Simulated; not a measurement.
Structure from Materials Project entry mp-7711 (possibly hypothetical), not relaxed further.

An input for Ag2O and the output that it gave: DFT, r2SCAN, all-electron LAPW, scalar-relativistic.

Command: `dft run input.yaml --threads 1 --pin off --max-ram 4096MiB --backend cpu --events-out ev --progress --plain --runs-dir out` The run took about 57 s on 1 thread of a shared machine.

```yaml
crystal:
  lattice:
    - [3.2154680117, 0.0, 0.0]
    - [-1.6077340058, 2.7846769832, 0.0]
    - [0.0, 0.0, 4.988547]
  atoms:
    - { symbol: Ag, position: [0.6666666667, 0.3333333333, 0.287379] }
    - { symbol: Ag, position: [0.3333333333, 0.6666666667, 0.712621] }
    - { symbol: O, position: [0.0, 0.0, 0.0] }
kpoints:
  mp_grid: { grid: [13, 13, 7] }
  band_path:
    path:
      - [0.0, 0.0, 0.0]
      - [0.5, 0.0, 0.0]
      - [0.3333333333, 0.3333333333, 0.0]
      - [0.0, 0.0, 0.0]
      - [0.0, 0.0, 0.5]
      - [0.5, 0.0, 0.5]
      - [0.3333333333, 0.3333333333, 0.5]
      - [0.0, 0.0, 0.5]
      - [0.5, 0.0, 0.5]
    npoints: 14
scf:
  occupations: { method: fermi_dirac, width: 0.03 }
hamiltonian:
  xc: r2scan
  pseudopotentials: { kind: all_electron, lapw: { basis_error: 0.001 } }
output:
  forces: true
  stress: true
  eigenvalues: true
  fatbands: true
  populations: true
  dos: { projected: true, de: 0.2, e_range: [-14, 8] }
```

Output:

```
Ag: projections on atomic orbitals take those of the free atom 1s2 2s2 2p6 3s2 3p6 3d10 4s2 4p6 4d10 5s1, of charge +0.00 (hamiltonian.pseudopotentials.projection_atoms)
O: projections on atomic orbitals take those of the free atom 1s2 2s2 2p4, of charge +0.00 (hamiltonian.pseudopotentials.projection_atoms)
LAPW: plane waves up to 8.961 Å⁻¹, error target 1.0e-3 eV per atom; small_component_spin mean_spin; O in spheres of 1.046 Å, 8 of its electrons in bands, Dirac shells []; Ag in spheres of 1.299 Å, 29 of its electrons in bands, Dirac shells []
Engine: dft
Pseudopotentials: kind: all_electron
Pseudopotential: Ag, LAPW, valence charge 29, Koelling and Harmon's equation, gaussian nucleus
Pseudopotential: O, LAPW, valence charge 8, Koelling and Harmon's equation, gaussian nucleus
Functional definition: r2SCAN
  parameter k0 = 0.174
  parameter k1 = 0.065
  parameter a1 = 4.9479
  exchange = r2scan_x(k0 = k0, k1 = k1, a1 = a1)
  correlation = r2scan_c
Crystal: 3 atoms, lattice volume = 44.668 Å³
Basis set: ecut = 305.9110898503038 eV, 537 PW (Γ), exchange–correlation at level 3
Bands: 40, of which v1, the nominal top of the filled ones, is band 33 counted from 1 (32 counted from 0)
Symmetry: 12 space group operations
Space group: P-3m1 (ITA 164), of the structure as read, at distance tolerance 3.5e-5 Å
k-points: 126 of 1183
Non-local potential: Ag, projectors of the file, none
Non-local potential: O, projectors of the file, none
Initial density: superposition of atomic densities (chi_scale 0.1, normalization cell, long waves kept (reshape's long-wave potential 0.29 eV rms))
Initial wavefunctions: plane waves of lowest kinetic energy (no species holds an atomic orbital)
Functional: x = r2scan, c = r2scan; τ floored in thin density (d = 2e-4 eV/Å³)
iter 1 solved again at ethr=7.86e-3 eV; its pass at ethr=1.00e-1 eV (dr2=5.19e0 eV) is discarded
SCF iter   1: F=—  HF=-291403.241760 eV  |F-HF|=—  |Δ(HF+E_count)|=         —  Δρ=8.37e-2  dr2=5.19e0  dr2_τ=2.76e0  ethr=7.86e-3  ⟨swp⟩=2.0  Hψ=29943  notcnv=0
preconditioner: auto → LDOS  [metal: Δε(μ)=0.004 eV  Ē_g=13.663 eV  σ=0.030 eV  W_gap=0.03  n_scr=22 (ndim 8)  ℏωp=29.4 eV  f_vac=0.023  D(μ)=2.55/eV (n_scr^D=22)  β→1.0]
SCF iter   2: F=—  HF=-291401.488829 eV  |F-HF|=—  |Δ(HF+E_count)|=    1.75e0  Δρ=4.15e-2  dr2=2.14e0  dr2_τ=8.89e-1  ethr=7.86e-3  ⟨swp⟩=2.0  Hψ=13860  notcnv=0
SCF iter   3: F=—  HF=-291401.433490 eV  |F-HF|=—  |Δ(HF+E_count)|=   5.53e-2  Δρ=3.20e-2  dr2=9.17e-1  dr2_τ=2.93e-1  ethr=3.24e-3  ⟨swp⟩=3.0  Hψ=15385  notcnv=0
iter 4 solved again at ethr=5.52e-5 eV; its pass at ethr=1.39e-3 eV (dr2=3.64e-2 eV) is discarded
SCF iter   4: F=—  HF=-291400.927734 eV  |F-HF|=—  |Δ(HF+E_count)|=   5.06e-1  Δρ=5.21e-3  dr2=3.66e-2  dr2_τ=5.83e-1  ethr=5.52e-5  ⟨swp⟩=2.0  Hψ=26553  notcnv=0
SCF iter   5: F=—  HF=-291400.928866 eV  |F-HF|=—  |Δ(HF+E_count)|=         —  Δρ=1.59e-3  dr2=9.76e-4  dr2_τ=6.50e-3  ethr=5.52e-5  ⟨swp⟩=2.1  Hψ=15259  notcnv=0
the basis was enlarged: its passes take 711.6 KiB over the memory plan, 1 of 1 planned eigensolver slots
SCF iter   6: F=—  HF=-291400.928962 eV  |F-HF|=—  |Δ(HF+E_count)|=   9.58e-5  Δρ=3.32e-4  dr2=9.78e-5  dr2_τ=9.58e-4  ethr=1.48e-6  ⟨swp⟩=2.8  Hψ=14703  notcnv=0
SCF iter   7: F=—  HF=-291400.929004 eV  |F-HF|=—  |Δ(HF+E_count)|=   4.22e-5  Δρ=1.01e-4  dr2=3.73e-6  dr2_τ=1.27e-5  ethr=1.48e-7  ⟨swp⟩=3.0  Hψ=14642  notcnv=0
SCF iter   8: F=—  HF=-291400.929000 eV  |F-HF|=—  |Δ(HF+E_count)|=   4.10e-6  Δρ=2.66e-5  dr2=1.65e-7  dr2_τ=1.07e-7  ethr=5.66e-9  ⟨swp⟩=3.0  Hψ=16180  notcnv=0
SCF iter   9: F=-291400.929001 eV  HF=-291400.929001 eV  |F-HF|=1.13e-8  |Δ(HF+E_count)|=   5.55e-7  Δρ=4.24e-6  dr2=7.87e-9  dr2_τ=4.59e-9  ethr=2.50e-10  ⟨swp⟩=3.0  Hψ=16118  notcnv=0
SCF 1 converged in 9 iterations: F = -291400.929001 eV  dr2 = 7.87e-9
NSCF: frozen V_eff on 113 k-points
SCF converged after 9 iterations
Free energy (F): -291400.929001 eV
Harris-Foulkes:  -291400.929001 eV  (|F-HF|=1.13e-8)
Internal energy: -291400.922310 eV  (E = F + TS)
E sigma→0 (E₀):  -291400.925655 eV
Entropy (-TS):   -0.006690 eV (-2.230 meV/atom)
Fermi energy:    13.994079 eV
--- Per-component energies (eV) ---
  E_band       = -8402.942165
  E_kinetic    = 304556.548781
  E_xc         = -8409.208627
  E_electrostatic = -587548.262464  (all electrons and nuclei)
  E_smearing   = -0.006690  (= −TS)
  E_closure    = 0.000000  (closes the sum)
  Σ components = -291400.929001   (vs F -291400.929001, Δ=0.00e0)
  Basis errors (estimates in eV, not in F): energy 4.8e-4 per atom: plane waves 4.4e-4 (2.2e-4 summed), levels above the bands 1.5e-193, relativity 1.1e-7, radial functions 4.2e-5, core shells 1.5e-7; eigenvalues (radial functions only) 8.1e-5; not estimated: angular momenta, meshes, grids; target (lapw.basis_error) 1.0e-3; muffin-tin radii O 1.046 Å, Ag 1.299 Å
--- Forces (eV/Å), atoms counted from 1 ---
  atom   1  Ag     0.00000000    -0.00000000    -0.07272432
  atom   2  Ag    -0.00000000     0.00000000     0.07272432
  atom   3  O      0.00000000     0.00000000    -0.00000000
  max |Σ_I F_I| component: 2.31e-18 eV/Å
--- Stress (GPa, compression-positive) ---
       -4.557029       0.000000       0.000000
        0.000000      -4.557029      -0.000000
        0.000000      -0.000000      -6.316038
  P = ⅓ Tr σ = -5.1434 GPa (-51.434 kbar)
--- Band table (eV; the first three rows and the last of 126) ---
  k-point 0: bands = ["-496.6988", "-343.1572", "-343.1572", "-343.1572", "-343.1572", "-343.1559", "-343.1559", "-343.1507", "-343.1507", "-343.1507", "-343.1507", "-79.3150", "-79.3010", "-41.9994", "-41.9212", "-41.9212", "-41.8939", "-41.8931", "-41.8931", "-4.2644", "8.4621", "9.7999", "9.7999", "10.1975", "10.2371", "10.2371", "10.7603", "10.9750", "10.9750", "10.9806", "10.9806", "11.9011", "14.1979", "14.1979", "20.0444", "21.4786", "29.3332", "29.3332", "30.8476", "32.0319"]
  k-point 1: bands = ["-496.6988", "-343.1572", "-343.1572", "-343.1572", "-343.1572", "-343.1559", "-343.1559", "-343.1507", "-343.1507", "-343.1507", "-343.1507", "-79.3149", "-79.3011", "-41.9975", "-41.9209", "-41.9209", "-41.8958", "-41.8933", "-41.8933", "-4.2602", "8.3989", "9.6733", "9.6733", "10.0497", "10.3139", "10.3139", "10.7965", "10.9180", "10.9180", "11.1579", "11.1579", "12.2414", "14.1112", "14.1112", "18.9615", "22.6905", "29.4931", "29.4931", "30.7329", "31.6046"]
  k-point 2: bands = ["-496.6988", "-343.1572", "-343.1572", "-343.1572", "-343.1572", "-343.1559", "-343.1559", "-343.1507", "-343.1507", "-343.1507", "-343.1507", "-79.3146", "-79.3014", "-41.9931", "-41.9205", "-41.9205", "-41.9003", "-41.8938", "-41.8938", "-4.2507", "8.2625", "9.4988", "9.4988", "9.8054", "10.3163", "10.3163", "10.9159", "11.0569", "11.0569", "11.3684", "11.3684", "12.9533", "13.8986", "13.8986", "17.5883", "24.4716", "29.8255", "29.9345", "29.9345", "31.1391"]
  k-point 125: bands = ["-496.6988", "-343.1572", "-343.1572", "-343.1572", "-343.1572", "-343.1559", "-343.1559", "-343.1507", "-343.1507", "-343.1507", "-343.1507", "-79.3061", "-79.3049", "-41.9754", "-41.9721", "-41.9505", "-41.9110", "-41.9004", "-41.8989", "-3.8538", "8.8172", "8.9123", "9.0892", "9.7538", "10.2423", "10.4442", "11.1740", "11.4276", "11.5263", "11.8321", "12.3804", "12.5991", "13.3160", "17.8614", "18.9289", "21.3384", "23.0352", "23.7158", "25.3425", "29.8393"]
--- Löwdin populations: 3 sites ---
  site symbol       q [e]
     0     Ag     46.4072
     1     Ag     46.4072
     2      O      8.9685
  spilling = 0.002128 (of n_electrons = 102.000000)
```
